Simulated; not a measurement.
Method: DFT PBE, scalar-relativistic, plane waves, PAW. All cells share a 420 eV cutoff and Γ-centred k meshes spaced at most about 0.3 Å⁻¹ (about 0.25 or finer for metals, 2π included). No spin polarisation in the final relaxations.

These are static total energies at zero pressure.

Two relaxed structures of TaAl3:

A.

```cif
data_structure
_symmetry_space_group_name_H-M 'P-6m2'
_symmetry_Int_Tables_number 187
_cell_length_a 4.4923
_cell_length_b 4.4923
_cell_length_c 5.1896
_cell_angle_alpha 90.000
_cell_angle_beta 90.000
_cell_angle_gamma 120.000
_cell_volume 90.70
loop_
_atom_site_label
_atom_site_type_symbol
_atom_site_symmetry_multiplicity
_atom_site_Wyckoff_symbol
_atom_site_fract_x
_atom_site_fract_y
_atom_site_fract_z
_atom_site_occupancy
Ta1 Ta 1 f 0.66667 0.33333 0.50000 1
Al1 Al 2 h 0.33333 0.66667 0.75343 1
Al2 Al 1 b 0.00000 0.00000 0.50000 1
```

B.

```cif
data_structure
_symmetry_space_group_name_H-M 'I4/mmm'
_symmetry_Int_Tables_number 139
_cell_length_a 3.8592
_cell_length_b 3.8592
_cell_length_c 8.5649
_cell_angle_alpha 90.000
_cell_angle_beta 90.000
_cell_angle_gamma 90.000
_cell_volume 127.56
loop_
_atom_site_label
_atom_site_type_symbol
_atom_site_symmetry_multiplicity
_atom_site_Wyckoff_symbol
_atom_site_fract_x
_atom_site_fract_y
_atom_site_fract_z
_atom_site_occupancy
Ta1 Ta 2 b 0.50000 0.50000 0.00000 1
Al1 Al 2 a 0.00000 0.00000 0.00000 1
Al2 Al 4 d 0.00000 0.50000 0.25000 1
```

Question: Which form is favoured at zero pressure, and by what margin per atom?

Answer: B is lower, by 1.03 eV/atom. A has space group P-6m2 (No. 187), 22.7 Å³/atom and no gap on its mesh; B has the TiAl3 (D0_22) type, space group I4/mmm (No. 139), 15.9 Å³/atom and no gap. Counting all near atoms (those within 1.25 times the shortest distance at each site; a plus sign parts nearer from farther groups; a slash parts the counts of unlike sites), A has Ta 3+6, Al 2+6/3+6 and B has Ta 12, Al 12. The denser one is the lower, and pressure would at first widen the difference. In A, Ta is surrounded by 3 Al at 2.59 Å and 6 Al at 2.91 Å; Al on a site of symmetry 3m is surrounded by 2 Al at 2.56–2.63 Å, 3 Al at 2.91 Å and 3 Ta at 2.91 Å; Al on a site of symmetry -6m2 is surrounded by 3 Ta at 2.59 Å and 6 Al at 2.91 Å. In B, Ta is surrounded by 12 Al at 2.73–2.88 Å; around Al on a site of symmetry 4/mmm lie 4 Ta at 2.73 Å and 8 Al at 2.88 Å; around Al on a site of symmetry -4m2 lie 8 Al at 2.73–2.88 Å and 4 Ta at 2.88 Å. Origin: A was invented; B is a measured cell (COD), relaxed.

Spin–orbit coupling, which can matter for Ta, is left out. Cells relaxed within their symmetry can be saddle points.

Timing: of two of the runs behind this (PBE cell relaxation; inputs of 4 atoms), the shorter took 55 s of wall time and the longer 62 s, on one thread of Intel Xeon at 2.7 GHz. Launch command: `dft run input.yaml --threads 1 --pin off --max-ram 2560MiB --backend cpu --events-out ev --progress --plain --runs-dir out`. The hosts were shared, and the program was a development build.
